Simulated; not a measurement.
# TaW: the cost of one run

Method: DFT, PBE, PAW with the program's default frozen-core files, scalar-relativistic.

1 further run of the same task is left out (it didn't finish).

## Step 1: The structure to begin with

The structure is orthorhombic, space group Cmmm (No. 65). The conventional cell has a = 3.228 Å, b = 4.614 Å, c = 4.521 Å, α = 90.00°, β = 90.00°, γ = 90.00°. Ta (site symmetry mmm) is surrounded by 4 W at 2.78 Å and 4 Ta at 2.82 Å. W (site symmetry mmm) is surrounded by 4 Ta at 2.78 Å and 4 W at 2.82 Å.

Coordinates:

```cif
data_structure
_symmetry_space_group_name_H-M 'P 1'
_symmetry_Int_Tables_number 1
_cell_length_a 2.8156
_cell_length_b 2.8156
_cell_length_c 4.5214
_cell_angle_alpha 90.000
_cell_angle_beta 90.000
_cell_angle_gamma 110.042
_cell_volume 33.67
loop_
_atom_site_label
_atom_site_type_symbol
_atom_site_fract_x
_atom_site_fract_y
_atom_site_fract_z
_atom_site_occupancy
Ta1 Ta 0.00000 0.00000 0.00000 1
W1 W 0.50000 0.50000 0.50000 1
```

Whether this phase is the stable one at these pressures isn't tested.

Atoms are numbered in the order of the input: Ta1, W2.

## Step 2: Volume scaled by 1, PAW

input.yaml

```yaml
crystal:
  lattice:
    - [1.61412879, -2.3070255, 0.0]
    - [1.61412879, 2.3070255, 0.0]
    - [0.0, 0.0, 4.52139841]
  atoms:
    - { symbol: Ta, position: [0.0, 0.0, 0.0] }
    - { symbol: W, position: [0.5, 0.5, 0.5] }
kpoints:
  mp_grid: { grid: [14, 14, 8] }
  band_path:
    path:
      - [0.0, 0.0, 0.0]
      - [-0.5, 0.5, 0.0]
      - [-0.3723803206, 0.6276196794, 0.0]
      - [0.3723803206, 0.3723803206, 0.0]
      - [0.0, 0.0, 0.0]
      - [0.0, 0.0, 0.5]
      - [0.3723803206, 0.3723803206, 0.5]
      - [-0.3723803206, 0.6276196794, 0.5]
      - [-0.5, 0.5, 0.5]
    npoints: 6
scf:
  occupations: { method: fermi_dirac, width: 0.05 }
hamiltonian:
  xc: pbe
  pseudopotentials: { kind: paw }
output:
  forces: true
  stress: true
  eigenvalues: true
  efg: { contact_densities: true }
  populations: true
```

Run with:

```sh
$ dft run input.yaml --threads 1 --pin off --max-ram 2048MiB --backend cpu --events-out ev --progress --plain --runs-dir out
```

**Question.** How long does this run take on 1 thread of AMD EPYC 9R45 (Zen 5), shared host, and how much memory does it need?

About 4.1 s, with a peak of 0.54 GiB.
